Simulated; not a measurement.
# Compressing ZrIr

Level of theory: DFT PBE, scalar-relativistic, plane waves, PAW. Settings: 420 eV cutoff, 12×12×12 k-mesh, Gaussian smearing of 0.10 eV, no spin polarisation.

Starting point, cell and atoms relaxed:

```
Zr Ir
1.0
     3.30450    0.00000    0.00000
     0.00000    3.30450    0.00000
     0.00000    0.00000    3.30450
Zr Ir
1 1
Direct
  0.50000 0.50000 0.50000
  0.00000 0.00000 0.00000
```

Cell and atoms are relaxed at each pressure within the symmetry of the start, at zero temperature, so transitions that lower the symmetry aren't seen. The k-mesh given is that at zero pressure and may differ at others.

Spin–orbit coupling is left out, which can shift energies with elements as heavy as these.

Question: Give the structure at 10 GPa.

Answer:
```
Zr Ir
1.0
     3.25266    0.00000    0.00000
     0.00000    3.25266    0.00000
     0.00000    0.00000    3.25266
Zr Ir
1 1
Cartesian
  1.6263 1.6263 1.6263
  0.0000 0.0000 0.0000
```
It takes space group Pm-3m (No. 221, cubic). The conventional cell has a = 3.253 Å, b = 3.253 Å, c = 3.253 Å, α = 90.00°, β = 90.00°, γ = 90.00°. Zr (site symmetry m-3m) has 8 Ir at 2.82 Å as nearest neighbours. Ir (site symmetry m-3m) is surrounded by 8 Zr at 2.82 Å.

Run times: 7 of the runs behind this (inputs of 2 atoms) took 5.8 to 15 s of wall time each (median 12 s), on one thread of Arm Neoverse V2 (where recorded). For example: PBE cell relaxation, 13 s. Some hosts were shared, and the program was a development build.
